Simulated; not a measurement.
# A series in volume scale on HgTe

All results are calculated. Free energy against uniform scaling of the volume at fixed shape and fractions; periodic cell, basis, potentials, k mesh and filling as listed.

The cell before it is scaled or strained (space group P3_121, No. 152):
```
HgTe
1.0
      4.6554     0.0000     0.0000
     -2.3277     4.0317     0.0000
      0.0000     0.0000    10.4232
Hg Te
3 3
Direct
  0.31614 0.31614 0.00000
  0.00000 0.68386 0.66667
  0.68386 0.00000 0.33333
  0.48557 0.48557 0.50000
  0.00000 0.51443 0.16667
  0.51443 0.00000 0.83333
```

Settings of every row: functional r2SCAN; dispersion none; potentials PAW; wave cutoff 550 eV; density cutoff 2200 eV; k mesh 6x6x2; k shift 0x0x0; occupations fixed; smearing width 0 eV; spin none.

Limits: no spin-orbit coupling, which can matter with elements this heavy; the cell comes from a prototype or a list of computed structures and needn't be the stable phase.

```csv
row,volume scale,V (Å³/atom),pressure (GPa),energy above lowest point (meV/atom)
1,0.94,30.649,3,16.3
2,0.96,31.302,1.83,6.5
3,0.98,31.954,0.78,1.3
4,1,32.606,-0.14,0
5,1.02,33.258,?,?
6,1.04,33.91,-1.67,7.6
7,1.06,34.562,-2.31,15.8
```

Question: what pressure and energy above lowest point should row 5 give?

Worked fit of pressure. Take u = (V_r/V)^(2/3) − 1 with V_r = 32.28 Å³ an atom, which is twice the finite (Eulerian) strain; such expansions in the strain, on which the Birch-Murnaghan equation of state is built, carry the rest volume and the bulk modulus. The shown rows have u = 0.03517, 0.02072, 0.00679, -0.00668, -0.03231, -0.04452. Least squares give pressure = 0.309 + 68.66 × u + 223.1 × u² GPa; a straight line predicts inner rows, each left out in turn, worse (root mean square 0.14 against 0.0069 GPa). The rows lie off it by 0.00, 0.00, -0.01, 0.00, 0.01, 0.00. The pressure vanishes at u = -0.0046, or V = 32.5 Å³ an atom, and there the bulk modulus at fixed shape and fractions is B = −V dP/dV = (2/3)(1 + u) dP/du = 44.2 GPa. Letting shape and atoms relax would as a rule lower it, by much in layered, chain or molecular crystals. The withheld row has u = -0.0197, so the fit gives 0.309 + 68.66 × (-0.0197) + 223.1 × (-0.0197)² = -0.96 GPa.

The calculation gave -0.95 GPa. The fit lies 0.01 GPa (1.1 % of the value, 0.19 % of the column's range) below it, one unit of the last digit.

Worked fit of energy above lowest point. Take u = (V_r/V)^(2/3) − 1 with V_r = 32.28 Å³ an atom, which is twice the finite (Eulerian) strain; such expansions in the strain, on which the Birch-Murnaghan equation of state is built, carry the rest volume and the bulk modulus. The shown rows have u = 0.03517, 0.02072, 0.00679, -0.00668, -0.03231, -0.04452. Least squares give energy above lowest point = 0.17 + 94.1 × u + 10199 × u² + 4565 × u³ meV/atom; a parabola predicts inner rows, each left out in turn, worse (root mean square 0.091 against 0.051 meV/atom). All shown rows lie on it to the printed digit. Its lowest point lies at u = -0.0046, or V = 32.51 Å³ an atom, and the curvature there gives the bulk modulus at fixed shape and fractions, B = (4/9)(1 + u)² E″(u)/V = 44 GPa. Letting shape and atoms relax would as a rule lower it, by much in layered, chain or molecular crystals. The withheld row has u = -0.0197, so the fit gives 0.17 + 94.1 × (-0.0197) + 10199 × (-0.0197)² + 4565 × (-0.0197)³ = 2.2 meV/atom.

The calculation gave 2.3 meV/atom. The fit lies 0.1 meV/atom (4.3 % of the value, 0.61 % of the column's range) below it, one unit of the last digit.

Run times: 7 timed runs behind this (inputs of 6 atoms) took 32 to 36 s of wall time each (median 32 s), on one thread of Arm Neoverse V1. The hosts were shared, so the times are rough. The program was a development build.
